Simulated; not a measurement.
# LaN, vacancy hop by nudged elastic band

input.yaml:

```yaml
crystal:
  lattice:
    - [0.0, 5.32959, 5.32959]
    - [5.32959, 0.0, 5.32959]
    - [5.32959, 5.32959, 0.0]
  atoms:
    - { symbol: La, position: [-0.00077166, 0.00275192, -0.00431407] }
    - { symbol: "N", position: [0.24843489, 0.25460197, 0.25166863] }
    - { symbol: "N", position: [0.24623818, 0.24791123, 0.75401769] }
    - { symbol: La, position: [-0.00251581, 0.50202667, -0.00127042] }
    - { symbol: "N", position: [0.24722056, 0.7526478, 0.24942581] }
    - { symbol: La, position: [0.00518355, 0.49537539, 0.50247693] }
    - { symbol: "N", position: [0.2524094, 0.74838314, 0.74873492] }
    - { symbol: La, position: [0.50137432, 0.00026378, -0.00189748] }
    - { symbol: "N", position: [0.7472702, 0.24663724, 0.25180696] }
    - { symbol: La, position: [0.49657591, 0.00231838, 0.4981477] }
    - { symbol: "N", position: [0.7555896, 0.24156792, 0.75415036] }
    - { symbol: La, position: [0.50122017, 0.50348513, -0.00246152] }
    - { symbol: "N", position: [0.74995287, 0.75252235, 0.24883447] }
    - { symbol: La, position: [0.49883432, 0.49937486, 0.50486687] }
    - { symbol: "N", position: [0.74893794, 0.7475896, 0.7488852] }
kpoints:
  mp_grid: { grid: [2, 2, 2] }
magnetization:
  spin_polarized: false
scf:
  occupations: { method: cold, width: 0.15 }
hamiltonian:
  pseudopotentials: { kind: paw }
  xc: pbe
basis:
  ecutwfc: 420
neb:
  images: 5
  relax_end_points: true
  climbing: true
  f_tol: 0.05
  max_iterations: 40
  order_check: false
  final_atoms:
    - { symbol: La, position: [-0.00077166, 0.00275192, -0.00431407] }
    - { symbol: "N", position: [0.24843489, 0.25460197, 0.25166863] }
    - { symbol: "N", position: [0.24623818, 0.24791123, 0.75401769] }
    - { symbol: La, position: [-0.00251581, 0.50202667, -0.00127042] }
    - { symbol: "N", position: [0.24722056, 0.7526478, 0.24942581] }
    - { symbol: La, position: [-0.00175417, 1.108e-05, 0.50489319] }
    - { symbol: "N", position: [0.2524094, 0.74838314, 0.74873492] }
    - { symbol: La, position: [0.50137432, 0.00026378, -0.00189748] }
    - { symbol: "N", position: [0.7472702, 0.24663724, 0.25180696] }
    - { symbol: La, position: [0.49657591, 0.00231838, 0.4981477] }
    - { symbol: "N", position: [0.7555896, 0.24156792, 0.75415036] }
    - { symbol: La, position: [0.50122017, 0.50348513, -0.00246152] }
    - { symbol: "N", position: [0.74995287, 0.75252235, 0.24883447] }
    - { symbol: La, position: [0.49883432, 0.49937486, 0.50486687] }
    - { symbol: "N", position: [0.74893794, 0.7475896, 0.7488852] }
```

Run with:

```bash
dft run input.yaml --threads 4 --pin off --max-ram 8192MiB --backend cpu --events-out ev --progress --plain --runs-dir out
```

Origin of the cell: a database entry, scaled a little.

The cell is 2×2×2 cells of LaN with one La taken out; atom 6 (La) hops into the empty site, 3.75 Å away before the end points are relaxed. All atoms were shaken by about 0.02 Å first.

Output (shortened):

```
Warning: neb: disabling space-group detection — the band's intermediate images generally break the endpoint symmetry, so no spatial operation reduces the k-mesh or symmetrises the density, ex […]
Pseudopotentials: kind: paw
Pseudopotential: La, paw, valence charge 11, recommended cutoff 420 eV (normal), La.paw
Pseudopotential: N, paw, valence charge 5, recommended cutoff 420 eV (normal), N.paw
Functional definition: PBE
  exchange = pbe_x(kappa = kappa, mu = beta*pi^2/3)
  correlation = pbe_c(beta = beta)
parallel-image band execution: 4 concurrent image workers
NEB image 0
Crystal: 15 atoms, lattice volume = 302.769 Å³
Basis set: ecut = 420 eV, 5961 PW (Γ), exchange–correlation on 108×108×108 points (8 copies of the dense FFT grid, shifted against one another)
Bands: 74, of which v1, the nominal top of the filled ones, is band 59 counted from 1 (58 counted from 0)
[… 6 lines left out …]
Initial density: superposition of atomic densities (neutral atoms: chi_scale 0, normalization atom), corrected by the library's trained network
Functional: x = pbe(κ = 0.804, μ = 0.219515), c = pbe(β = 0.066725)
SCF iter   1: F=—  HF=-46834.737132 eV  Δρ=3.16e-3  dr2=6.58e-2
SCF iter   2: F=—  HF=-46834.718938 eV  S|Δr|=    0.00e0  Δρ=1.71e-3  dr2=1.01e-2  defer=63
SCF iter   3: F=—  HF=-46834.718230 eV  S|Δr|=    0.00e0  Δρ=6.22e-4  dr2=2.23e-3  defer=63
[… 4 lines left out …]
SCF iter   8: F=—  HF=-46834.717812 eV  S|Δr|=    0.00e0  Δρ=1.29e-5  dr2=1.24e-6  defer=63
SCF iter   9: F=—  HF=-46834.717811 eV  S|Δr|=    0.00e0  Δρ=4.47e-6  dr2=1.03e-7  defer=63
SCF iter  10: F=-46834.717811 eV  HF=-46834.717811 eV  S|Δr|=    0.00e0  Δρ=1.74e-6  dr2=1.38e-8
NEB iter   1: max|band force component| = 3.275e0 eV/Å  barrier→ = 4.6105 eV  barrier← = 4.6106 eV  Δτ_max = 0.2000 Å  (79 SCF iters)
NEB iter   2: max|band force component| = 1.817e0 eV/Å  barrier→ = 2.3335 eV  barrier← = 2.3336 eV  Δτ_max = 0.1945 Å  (68 SCF iters)
NEB iter   3: max|band force component| = 1.013e0 eV/Å  barrier→ = 1.1804 eV  barrier← = 1.1804 eV  Δτ_max = 0.2000 Å  (60 SCF iters)
NEB iter   4: max|band force component| = 1.113e0 eV/Å  barrier→ = 0.7659 eV  barrier← = 0.7660 eV  Δτ_max = 0.1007 Å  (59 SCF iters)
NEB iter   5: max|band force component| = 9.137e-1 eV/Å  barrier→ = 0.6429 eV  barrier← = 0.6430 eV  Δτ_max = 0.0615 Å  (59 SCF iters)
NEB iter   6: max|band force component| = 4.420e-1 eV/Å  barrier→ = 0.6222 eV  barrier← = 0.6223 eV  CI = image 3  Δτ_max = 0.0410 Å  (51 SCF iters)
NEB iter   7: max|band force component| = 2.345e-1 eV/Å  barrier→ = 0.6023 eV  barrier← = 0.6023 eV  CI = image 3  Δτ_max = 0.0598 Å  (49 SCF iters)
NEB iter   8: max|band force component| = 2.070e-1 eV/Å  barrier→ = 0.5956 eV  barrier← = 0.5957 eV  CI = image 3  Δτ_max = 0.0433 Å  (45 SCF iters)
NEB iter   9: max|band force component| = 1.499e-1 eV/Å  barrier→ = 0.5919 eV  barrier← = 0.5919 eV  CI = image 3  Δτ_max = 0.0567 Å  (46 SCF iters)
NEB iter  10: max|band force component| = 1.452e-1 eV/Å  barrier→ = 0.5891 eV  barrier← = 0.5892 eV  CI = image 3  Δτ_max = 0.0998 Å  (47 SCF iters)
[… 5 lines left out …]
NEB iter  16: max|band force component| = 4.036e-1 eV/Å  barrier→ = 0.5922 eV  barrier← = 0.5923 eV  CI = image 3  Δτ_max = 0.0496 Å  (47 SCF iters)
NEB iter  17: max|band force component| = 2.108e-1 eV/Å  barrier→ = 0.5888 eV  barrier← = 0.5889 eV  CI = image 3  Δτ_max = 0.0505 Å  (43 SCF iters)
NEB iter  18: max|band force component| = 1.227e-1 eV/Å  barrier→ = 0.5839 eV  barrier← = 0.5840 eV  CI = image 3  Δτ_max = 0.0307 Å  (45 SCF iters)
NEB iter  19: max|band force component| = 1.032e-1 eV/Å  barrier→ = 0.5825 eV  barrier← = 0.5826 eV  CI = image 3  Δτ_max = 0.0500 Å  (43 SCF iters)
NEB iter  20: max|band force component| = 1.360e-1 eV/Å  barrier→ = 0.5830 eV  barrier← = 0.5830 eV  CI = image 3  Δτ_max = 0.0250 Å  (44 SCF iters)
NEB iter  21: max|band force component| = 7.280e-2 eV/Å  barrier→ = 0.5831 eV  barrier← = 0.5831 eV  CI = image 3  Δτ_max = 0.0250 Å  (43 SCF iters)
NEB iter  22: max|band force component| = 1.954e-1 eV/Å  barrier→ = 0.5830 eV  barrier← = 0.5831 eV  CI = image 3  Δτ_max = 0.0125 Å  (44 SCF iters)
NEB iter  23: max|band force component| = 1.095e-1 eV/Å  barrier→ = 0.5830 eV  barrier← = 0.5830 eV  CI = image 3  Δτ_max = 0.0126 Å  (40 SCF iters)
NEB iter  24: max|band force component| = 8.690e-2 eV/Å  barrier→ = 0.5829 eV  barrier← = 0.5829 eV  CI = image 3  Δτ_max = 0.0125 Å  (40 SCF iters)
NEB iter  25: max|band force component| = 4.727e-2 eV/Å  barrier→ = 0.5827 eV  barrier← = 0.5828 eV  CI = image 3  Δτ_max = 0.0000 Å  (36 SCF iters)
--- NEB band (7 images, 25 band iterations, 1232 SCF iterations, 321 more in tests of the images' electronic states and relaxations of end points) ---
  forward barrier  = 0.582723 eV
  backward barrier = 0.582796 eV
  lagrangian_above_aufbau_ev (what the smearing adds, to first order; not taken off the barriers): saddle image +0.013543 eV, end points -0.002836 and -0.003558 eV
  climbing image's point = of an order that was not read
  energies are F+E_penalty+E_count in eV, relative to image 0
  image     s (Å)  Δ vs image 0  max|band force component| (eV/Å)
      0    0.0000      0.000000                                 —
      1    1.0288      0.010390                          4.727e-2
      2    2.0577      0.266196                          4.192e-2
  *   3    3.0865      0.582723                          3.817e-2
      4    3.9541      0.371822                          4.549e-2
      5    4.8208      0.012672                          3.901e-2
      6    5.6815     -0.000074                                 —
```

The converged band:

```json
{"image": "0", "path over all atoms (Å)": "0.00", "ΔF (eV)": "0.000", "La x": "5.50", "y": "2.59", "z (Å)": "2.97"}
{"image": "1", "path over all atoms (Å)": "1.03", "ΔF (eV)": "0.010", "La x": "5.10", "y": "2.58", "z (Å)": "2.53"}
{"image": "2", "path over all atoms (Å)": "2.06", "ΔF (eV)": "0.266", "La x": "4.63", "y": "2.55", "z (Å)": "1.96"}
{"image": "3", "path over all atoms (Å)": "3.09", "ΔF (eV)": "0.583", "La x": "3.99", "y": "2.57", "z (Å)": "1.32"}
{"image": "4", "path over all atoms (Å)": "3.95", "ΔF (eV)": "0.372", "La x": "3.45", "y": "2.53", "z (Å)": "0.78"}
{"image": "5", "path over all atoms (Å)": "4.82", "ΔF (eV)": "0.013", "La x": "3.01", "y": "2.60", "z (Å)": "0.31"}
{"image": "6", "path over all atoms (Å)": "5.68", "ΔF (eV)": "0.000", "La x": "2.73", "y": "2.58", "z (Å)": "-0.07"}
```

Relaxed start, forces in eV/Å:

```xyz
15
Lattice="0.000 5.330 5.330 5.330 0.000 5.330 5.330 5.330 0.000" Properties=species:S:1:pos:R:3:forces:R:3 pbc="T T T" image=0
La   -0.071   -0.236    0.049    0.009    0.000   -0.005
N     2.896    2.650    2.892   -0.002    0.002   -0.002
N     5.368    5.378    2.575   -0.001   -0.002   -0.002
La    2.581    0.073    2.710    0.005    0.002    0.002
N     5.129    2.858    5.376   -0.002   -0.005    0.002
La    5.497    2.587    2.975   -0.002   -0.001   -0.002
N     8.025    5.571    5.268    0.003    0.002   -0.001
La   -0.173    2.591    2.630    0.005    0.002   -0.003
N     2.616    5.093    5.205   -0.003   -0.003    0.006
La    2.609    5.059    2.594   -0.002   -0.002   -0.001
N     5.542    8.013    5.163   -0.005    0.004    0.003
La    2.658    2.656    5.344   -0.003   -0.001   -0.004
N     5.415    5.390    7.943   -0.005    0.000    0.006
La    5.158    5.444    5.416    0.007   -0.001   -0.002
N     8.045    8.155    7.782   -0.004    0.001    0.004
```

Highest image (3), forces in eV/Å:

```xyz
15
Lattice="0.000 5.330 5.330 5.330 0.000 5.330 5.330 5.330 0.000" Properties=species:S:1:pos:R:3:forces:R:3 pbc="T T T" image=3
La    0.074    0.298   -0.062   -0.001   -0.003   -0.004
N     2.474    2.755    2.856    0.001   -0.003    0.012
N     5.141    5.414    2.477    0.008   -0.018   -0.012
La    2.601   -0.364    2.737   -0.022   -0.007    0.009
N     5.130    2.652    5.516    0.011    0.006    0.041
La    3.991    2.571    1.322   -0.007    0.009   -0.021
N     8.161    5.396    5.504    0.022   -0.004    0.001
La   -0.010    2.645    2.649   -0.008   -0.005   -0.005
N     2.869    5.318    5.538    0.021   -0.002    0.002
La    2.629    5.622    2.734   -0.034    0.010    0.007
N     5.525    8.086    5.134    0.003   -0.007    0.007
La    2.687    2.639    5.348   -0.021    0.011   -0.027
N     5.099    5.295    7.771    0.007    0.014   -0.009
La    5.420    4.963    5.269   -0.019    0.001   -0.017
N     8.187    7.982    7.787    0.039   -0.001    0.017
```

Relaxed end, forces in eV/Å:

```xyz
15
Lattice="0.000 5.330 5.330 5.330 0.000 5.330 5.330 5.330 0.000" Properties=species:S:1:pos:R:3:forces:R:3 pbc="T T T" image=6
La    0.055   -0.061    0.223    0.002    0.003    0.000
N     2.457    2.712    2.499    0.001   -0.003    0.002
N     5.173    5.541    2.639    0.001    0.000    0.001
La    2.975    0.162    2.740   -0.004    0.001    0.000
N     5.203    2.616    5.561    0.001   -0.001    0.003
La    2.728    2.581   -0.072    0.000   -0.002   -0.001
N     7.948    5.408    5.266    0.000    0.001    0.000
La    0.019    2.655    2.670   -0.002   -0.001    0.001
N     2.584    5.365    5.277    0.002   -0.001    0.000
La    2.638    5.153    2.735   -0.002    0.002    0.001
N     5.273    8.034    5.086    0.001    0.000   -0.002
La    2.589    2.605    5.600   -0.004   -0.002   -0.004
N     5.381    5.124    7.801    0.001    0.000    0.000
La    5.418    5.144    5.211    0.001    0.005   -0.001
N     8.225    8.219    8.007    0.000   -0.003    0.000
```

Barrier of this path: 0.58 eV forwards, 0.58 eV backwards, after 25 band iterations.

Caveats: no moments, though an odd count or open d shells may carry them; no spin-orbit coupling, though heavy elements are present; the k mesh is coarse if the cell is a metal; a small cell with a neutral vacancy and no spin, whose shape can make like sites unlike; the cell is held at a rescaled volume, and strain moves barriers; the hop was drawn among near neighbours and need not be the easiest path; few images and a loose tolerance, and neither the top nor the ends were tested for their order.

The run took 14 min on 4 threads of Arm Neoverse V1 (shared host), peak memory 1.8 GiB, from the program's own first density.
